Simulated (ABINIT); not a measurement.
**AlP: equation of state with LDA**

AlP:

```
P Al
1.0
     0.00000    2.72550    2.72550
     2.72550    0.00000    2.72550
     2.72550    2.72550    0.00000
P Al
1 1
Cartesian
  4.0882 4.0882 4.0882
  0.0000 0.0000 0.0000
```

```yaml
Program: ABINIT 10.8.3 (patched build)
Task: equation of state
Functional: LDA
Potentials_or_basis: JTH PAW LDA v2.0
Cutoff: 544 eV
k_mesh: 8 × 8 × 8
Occupations: fermi-dirac, width 0.05 eV
Spin: no spin polarisation
```

```yaml
Equilibrium_volume: 20.04 Å³/atom
Bulk_modulus: 90 GPa
Pressure_derivative_of_the_bulk_modulus: 4.1
```

Energy against volume, from the lowest point:
```
volume (Å³/atom)  energy (meV/atom)
          19.031              15.10
          19.436               4.86
          19.841               0.00
          20.246               0.00
          20.651               4.38
          21.056              12.71
          21.461              24.59
```

Wall time 44 s on 1 thread of Intel(R) Xeon(R) 6975P-C (Granite Rapids) (shared host), peak memory 0.11 GiB.

Caveat: pressures at fixed basis lie under the slope of the energies. LDA usually gives volumes a few per cent too small.
